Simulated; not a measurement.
Convergence of ScTe with the smearing width on a coarse mesh

The calculation used DFT PBE, scalar-relativistic, plane waves, PAW.

```xyz
4
Lattice="4.1220 0.0000 0.0000 -2.0610 3.5698 0.0000 0.0000 0.0000 6.7350" Properties=species:S:1:pos:R:3 pbc="T T T"
Sc    0.0000    0.0000    0.0000
Sc    0.0000    0.0000    3.3675
Te    0.0000    2.3798    1.6838
Te    2.0610    1.1899    5.0513
```

```
plane-wave cutoff : 420 eV
Γ-centred k-mesh  : 6×6×3
spin treatment    : unpolarised
```

The atoms stay fixed while the smearing width on a coarse mesh is varied. ΔE is the energy extrapolated to zero smearing, less that of the reference run (12×12×6 Γ-centred mesh, Gaussian smearing 0.1 eV). The cell isn't necessarily relaxed at this level. Spin–orbit coupling is left out. Pressure is positive in compression.

```tsv
rule, width (eV)	ΔE (meV/atom)	ΔF, free energy (meV/atom)	P (GPa)
Gaussian 0.01	-0.95	0.99	3.00
Gaussian 0.05	-1.22	0.30	3.00
Gaussian 0.1	-1.54	-0.85	3.01
Gaussian 0.2	-0.63	-5.09	3.05
Gaussian 0.4	0.84	-27.1	3.25
```

Time and hardware: 5 timed runs behind this (PBE single point; inputs of 4 atoms) took 1.1 s of wall time each, on 2 threads (processor not recorded). The program was a development build.
